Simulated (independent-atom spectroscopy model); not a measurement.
k-ratios are calculated against notional pure-element standards by Monte Carlo with 8000 tracks; absorption is included, secondary fluorescence is not, and H to Be give no line.

Q: At 25 keV and take-off angle 52.5° a compound of density 5.803 g/cm³ gives the k-ratios Eu Lα 0.271, Al Kα 0.107, Si Kα 0.0571, Ir Mα 0.221. It holds only these elements. What is its simplest formula?

A: The composition follows by iterating the matrix correction: EuAl₄Si₂Ir, with mass fractions Eu 29.9 %, Al 21.2 %, Si 11.1 %, Ir 37.8 %. The matrix corrections, mass fraction over k-ratio, are Eu 1.10, Al 1.98, Si 1.94, Ir 1.71; the escaping fractions of the generated X-rays are Eu 0.89, Al 0.35, Si 0.36, Ir 0.40.

Run: 0.86 s of CPU time on 1 thread of Intel(R) Xeon(R) Processor @ 2.60GHz (shared host), peak memory 0.87 GiB. The time includes the standards where they had not yet been cached.
